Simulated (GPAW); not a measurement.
# TaC (Fm-3m) in GPAW: equation of state

How stiff is TaC in PBE, and what volume does it want? The cell is scaled to several volumes.

All numbers are computed with GPAW 26.7.0; they aren't measurements. Logs are shortened: lines on timing, memory, paths and dates and some standing lists are left out, and cuts for length are marked. The log counts tension as positive stress, the text compression.

### Step 1. The structure

Symmetry: Fm-3m, No. 225, cubic system. Conventional cell: a = 4.446 Å, b = 4.446 Å, c = 4.446 Å, α = 90.00°, β = 90.00°, γ = 90.00°. Ta (site symmetry m-3m) has 6 C at 2.22 Å as nearest neighbours. C (site symmetry m-3m) has 6 Ta at 2.22 Å as nearest neighbours.

### Step 2. Equation of state, PBE

run.py reads:

```python
from ase.eos import EquationOfState
from ase.io import Trajectory, read
from ase.units import GPa
from gpaw import GPAW, PW

atoms = read('POSCAR')

traj = Trajectory('eos.traj', 'w')
volumes, energies = [], []
for x in [0.94, 0.96, 0.98, 1.0, 1.02, 1.04, 1.06]:
    a = atoms.copy()
    a.set_cell(atoms.cell * x**(1 / 3), scale_atoms=True)
    calc = GPAW(mode=PW(800),
                xc='PBE',
                kpts={'size': (10, 10, 10), 'gamma': True},
                occupations={'name': 'fermi-dirac', 'width': 0.05},
                nbands=19,
                convergence={'density': 1e-05, 'energy': 1e-05},
                maxiter=150,
                txt=f'eos-{x:.2f}.txt')
    a.calc = calc
    energies.append(a.get_potential_energy(force_consistent=True))
    volumes.append(a.get_volume())
    p = -a.get_stress()[:3].mean() / GPa
    calc.write(f'eos-{x:.2f}.gpw')
    traj.write(a)
    print(f'{x:.2f} {volumes[-1]:10.4f} A^3 {energies[-1]:14.6f} eV {p:9.3f} GPa', flush=True)

v0, e0, B = EquationOfState(volumes, energies, eos='birchmurnaghan').fit()
print(f'V0 = {v0:.4f} A^3, E0 = {e0:.6f} eV, B0 = {B / GPa:.2f} GPa')
```

POSCAR reads:

```
TaC
1.0
    0.0000000000      2.2230000000      2.2230000000
    2.2230000000      0.0000000000      2.2230000000
    2.2230000000      2.2230000000      0.0000000000
Ta C
1 1
Direct
    0.0000000000      0.0000000000      0.0000000000
    0.5000000000      0.5000000000      0.5000000000
```

Potentials or basis: GPAW PAW data sets (gpaw-data 1.2.1), pw.

The run is started by

```console
$ OMP_NUM_THREADS=1 python run.py
```

The log of the run:

```text
__  _  _
 | _ |_)|_||  |
 |__||  | ||/\| - 26.7.0

Input parameters:
  mode=PW(ecut=800.0),
  convergence={'density': 1e-05, 'energy': 1e-05},
  kpts=MonkhorstPack(size=(10, 10, 10), gamma=True),
  maxiter=150,
  nbands=19,
  occupations=Occupations(name='fermi-dirac', width=0.05),
  xc=XC(name='PBE')

Diagonalizing LCAO Hamiltonian
Converting LCAO to pw mode

              C

       Ta

Atoms  # Å, Bohr magnetons
|   | symbol |        x |        y |        z |    initial magnetic moments |
|---|--------|----------|----------|----------|-----------------------------|
| 0 |     Ta | 0.000000 | 0.000000 | 0.000000 | ( 0.0000,  0.0000,  0.0000) |
| 1 |      C | 2.177620 | 2.177620 | 2.177620 | ( 0.0000,  0.0000,  0.0000) |

Unit cell  # Å
| periodic |        x |        y |        z |  lengths |    angles |
|----------|----------|----------|----------|----------|-----------|
|      yes | 0.000000 | 2.177620 | 2.177620 | 3.079620 | 60.000000 |
|      yes | 2.177620 | 0.000000 | 2.177620 | 3.079620 | 60.000000 |
|      yes | 2.177620 | 2.177620 | 0.000000 | 3.079620 | 60.000000 |

Number of symmetries: 48
Symmetry operations  # r_c * U_cc + t_c -> r_c
|    | kind |            matrix            |
|----|------|------------------------------|
|  0 |  σ   |  1, 0, 0,  1, 0,-1,  1,-1, 0 |
|  1 |  C2  |  1, 0, 0,  1,-1, 0,  1, 0,-1 |
|  2 |  E   |  1, 0, 0,  0, 1, 0,  0, 0, 1 |
|  3 |  σ   |  1, 0, 0,  0, 0, 1,  0, 1, 0 |
|  4 |  C4  |  1, 0,-1,  1, 0, 0,  1,-1, 0 |
|  5 |  S6  |  1, 0,-1,  1,-1, 0,  1, 0, 0 |
|  6 |  σ   |  1, 0,-1,  0, 1,-1,  0, 0,-1 |
|  7 |  C3  |  1, 0,-1,  0, 0,-1,  0, 1,-1 |
|  8 |  S6  |  1,-1, 0,  1, 0, 0,  1, 0,-1 |
|  9 |  C4  |  1,-1, 0,  1, 0,-1,  1, 0, 0 |
| 10 |  C3  |  1,-1, 0,  0,-1, 1,  0,-1, 0 |
| 11 |  σ   |  1,-1, 0,  0,-1, 0,  0,-1, 1 |
| 12 |  σ   |  0, 1, 0,  1, 0, 0,  0, 0, 1 |
| 13 |  C4  |  0, 1, 0,  0, 1,-1, -1, 1, 0 |
| 14 |  C3  |  0, 1, 0,  0, 0, 1,  1, 0, 0 |
| 15 |  S6  |  0, 1, 0, -1, 1, 0,  0, 1,-1 |
| 16 |  C2  |  0, 1,-1,  1, 0,-1,  0, 0,-1 |
| 17 |  σ   |  0, 1,-1,  0, 1, 0, -1, 1, 0 |
| 18 |  S4  |  0, 1,-1,  0, 0,-1,  1, 0,-1 |
| 19 |  C4  |  0, 1,-1, -1, 1, 0,  0, 1, 0 |
| 20 |  C3  |  0, 0, 1,  1, 0, 0,  0, 1, 0 |
| 21 |  σ   |  0, 0, 1,  0, 1, 0,  1, 0, 0 |
| 22 |  S6  |  0, 0, 1,  0,-1, 1, -1, 0, 1 |
| 23 |  C4  |  0, 0, 1, -1, 0, 1,  0,-1, 1 |
| 24 |  S4  |  0, 0,-1,  1, 0,-1,  0, 1,-1 |
| 25 |  C3  |  0, 0,-1,  0, 1,-1,  1, 0,-1 |
| 26 |  C2  |  0, 0,-1,  0,-1, 0, -1, 0, 0 |
| 27 |  S6  |  0, 0,-1, -1, 0, 0,  0,-1, 0 |
| 28 |  S4  |  0,-1, 1,  1,-1, 0,  0,-1, 0 |
| 29 |  C4  |  0,-1, 1,  0, 0, 1, -1, 0, 1 |
| 30 |  C2  |  0,-1, 1,  0,-1, 0,  1,-1, 0 |
| 31 |  σ   |  0,-1, 1, -1, 0, 1,  0, 0, 1 |
| 32 |  C3  |  0,-1, 0,  1,-1, 0,  0,-1, 1 |
| 33 |  S6  |  0,-1, 0,  0, 0,-1, -1, 0, 0 |
| 34 |  S4  |  0,-1, 0,  0,-1, 1,  1,-1, 0 |
| 35 |  C2  |  0,-1, 0, -1, 0, 0,  0, 0,-1 |
| 36 |  C2  | -1, 1, 0,  0, 1, 0,  0, 1,-1 |
| 37 |  S6  | -1, 1, 0,  0, 1,-1,  0, 1, 0 |
| 38 |  S4  | -1, 1, 0, -1, 0, 1, -1, 0, 0 |
| 39 |  C3  | -1, 1, 0, -1, 0, 0, -1, 0, 1 |
| 40 |  S6  | -1, 0, 1,  0, 0, 1,  0,-1, 1 |
| 41 |  C2  | -1, 0, 1,  0,-1, 1,  0, 0, 1 |
| 42 |  C3  | -1, 0, 1, -1, 1, 0, -1, 0, 0 |
| 43 |  S4  | -1, 0, 1, -1, 0, 0, -1, 1, 0 |
| 44 |  C2  | -1, 0, 0,  0, 0,-1,  0,-1, 0 |
| 45 |  i   | -1, 0, 0,  0,-1, 0,  0, 0,-1 |
| 46 |  σ   | -1, 0, 0, -1, 1, 0, -1, 0, 1 |
| 47 |  C2  | -1, 0, 0, -1, 0, 1, -1, 1, 0 |

BZ-sampling:
  Number of BZ points: 1000
  Number of IBZ points: 47

  Monkhorst-Pack size: [10, 10, 10]
  Monkhorst-Pack shift: [0.05, 0.05, 0.05]

K-points  # in reciprocal-cell coordinates
|     |                                coordinates |     weight |
|-----|--------------------------------------------|------------|
|   0 | (  0.00000000,   0.00000000,   0.00000000) | 0.00100000 |
|   1 | (  0.10000000,   0.10000000,   0.00000000) | 0.00600000 |
|   2 | (  0.10000000,   0.10000000,   0.10000000) | 0.00800000 |
|   3 | (  0.20000000,   0.10000000,   0.10000000) | 0.01200000 |
|   4 | (  0.20000000,   0.20000000,   0.00000000) | 0.00600000 |
|   5 | (  0.20000000,   0.20000000,   0.10000000) | 0.02400000 |
|   6 | (  0.20000000,   0.20000000,   0.20000000) | 0.00800000 |
|   7 | (  0.30000000,   0.20000000,   0.10000000) | 0.02400000 |
|   8 | (  0.30000000,   0.20000000,   0.20000000) | 0.02400000 |
|   9 | (  0.30000000,   0.30000000,   0.00000000) | 0.00600000 |
| ... |                                            |            |
|  46 | (  0.50000000,   0.50000000,   0.50000000) | 0.00400000 |

Plane wave coefficients: 1073
Cutoff: 800.0 eV

Spin-components: 1 (collinear spins)
Bands:           19
Projectors:      11
Spin-degeneracy: 2
Datatype:        complex128

Density:
  Valence electrons: 17.0
  Components: 1
  Grid points: [21 21 21]
  Charge: 0.0  # |e|

Potential:
  Grid points: [21 21 21]

species:
  Ta:
    name:    Tantalum
    Z:       73.0
    valence: 13
    core:    60
    charge:  0.0  # [|e|]
    compensation charges:
      type: gauss
      rc: 0.42  # [Å]
      lmax: 2
    cutoffs:
      filter: 2.36  # [Å]
      core: 3.45  # [Å]
    projectors
    | kind |    occ | energy [eV] | rcut [Å] |
    |------|--------|-------------|----------|
    |   5s |  2.000 |     -72.790 |    1.365 |
    |   6s |  2.000 |      -5.429 |    1.365 |
    |   5p |  6.000 |     -39.427 |    1.349 |
    |   6p |  0.000 |      -1.396 |    1.349 |
    |   5d |  3.000 |      -3.603 |    1.307 |
    |    d |        |      23.609 |    1.307 |

    Using partial waves for Ta as LCAO basis

  C:
    name:    Carbon
    Z:       6.0
    valence: 4
    core:    2
    charge:  0.0  # [|e|]
    compensation charges:
      type: gauss
      rc: 0.20  # [Å]
      lmax: 2
    cutoffs:
      filter: 1.14  # [Å]
      core: 1.14  # [Å]
    projectors
    | kind |    occ | energy [eV] | rcut [Å] |
    |------|--------|-------------|----------|
    |   2s |  2.000 |     -13.751 |    0.635 |
    |   2p |  2.000 |      -5.284 |    0.635 |
    |    s |        |      13.461 |    0.635 |
    |    p |        |      21.927 |    0.635 |
    |    d |        |       0.000 |    0.635 |

    Using partial waves for C as LCAO basis

Reference energy: -425200.069516  # eV

eigensolver:
  PPCG
  Converge bands: occupied
  niter=2

density mixing:
  MSR1-Mixer
  Pratt-step length: 0.05
  Maximum mixing coefficient: 0.75
  Old densities: 10
  SVD Regularization: 0.005
  Good broyden scale: 1.0
  Trust region scale: 1.0
  Backstep threshold: 4.0
  History deletion threshold: 6.0
  Fourier metric: weight=20.0, sigma=0.015

occupation numbers:
  Fermi-Dirac:
    width: 0.0500  # eV

poisson solver:
  ecut: 6400.0  # eV

xc functional:
[... 9 lines left out ...]
|iter     | |      energy | eigst |  dens |
|---------|-|-------------|-------|-------|
|iter:   1| |  -22.195739 | +0.07 |       |
|iter:   2| |  -21.601390 | -2.56 | -0.85 |
|iter:   3| |  -20.106103 | -1.43 | -0.91 |
|iter:   4| |  -20.118749 | -3.35 | -1.72 |
|iter:   5| |  -20.128506 | -3.58 | -1.96 |
|iter:   6| |  -20.128485 | -5.89 | -3.20 |
|iter:   7| |  -20.128484c| -7.22 | -3.78 |
|iter:   8| |  -20.128484c| -7.83c| -4.36 |
|iter:   9| |  -20.128484c| -9.41c| -5.45c|

Converged in 9 steps
Energy contributions relative to reference atoms: (reference = -425200.069516)

Energy contributions:
  Kinetic:          34.800475
  Coulomb:         -33.269916
  Zero:             -0.132380
  External:          0.000000
  Xc:              -21.525638
  Entropy:          -0.002048
  Spinorbit:         0.000000
  ----------------------------
  Free energy:     -20.129509
  Extrapolated:    -20.128484

dipole moment: (-15.616289, -15.616289, -15.616289)  # |e|*Ang

Fermi level: 15.180
Eigenvalues  # (at kpt = [0.000, 0.000, 0.000])
| band index |      eig [eV] | occ [0-2] |
|------------|---------------|-----------|
|          0 |       -53.181 |     2.000 |
|        ... |               |           |
|          3 |       -19.639 |     2.000 |
|          4 |         0.008 |     2.000 |
|          5 |        13.791 |     2.000 |
|          6 |        13.791 |     2.000 |
|          7 |        13.791 |     2.000 |
|          8 |        14.704 |     2.000 |
|          9 |        14.704 |     2.000 |
|         10 |        14.704 |     2.000 |
|         11 |        15.998 |     0.000 |
|         12 |        15.998 |     0.000 |
|         13 |        22.656 |     0.000 |
|         14 |        25.262 |     0.000 |
|         15 |        40.457 |     0.000 |
|         16 |        40.457 |     0.000 |
|         17 |        40.457 |     0.000 |
|         18 |        43.360 |     0.000 |

No gap
No difference between direct/indirect transitions

Stress tensor  # eV/Ang^3
|         x |         y |         z |
|-----------|-----------|-----------|
| -0.201132 |  0.000000 |  0.000000 |
|  0.000000 | -0.201132 |  0.000000 |
|  0.000000 |  0.000000 | -0.201132 |

# Writing to eos-0.94.gpw (mode='')
```

Wall time 59 s (1 thread of AMD EPYC 9R45 (Zen 5), shared host); peak memory 0.24 GiB.

Results:

```
Equilibrium volume                      : 11.23 Å³/atom
Bulk modulus                            : 325 GPa
Pressure derivative of the bulk modulus : 4.2
```

Energy against volume, from the lowest point:
| volume (Å³/atom) | energy (meV/atom) |
| --- | --- |
| 10.326 | 85.05 |
| 10.546 | 46.95 |
| 10.766 | 20.83 |
| 10.985 | 5.52 |
| 11.205 | 0.00 |
| 11.425 | 3.28 |
| 11.645 | 14.54 |

Spin-orbit coupling is left out, which matters for the levels of Ta. PBE usually gives volumes a little too large and moduli too small.
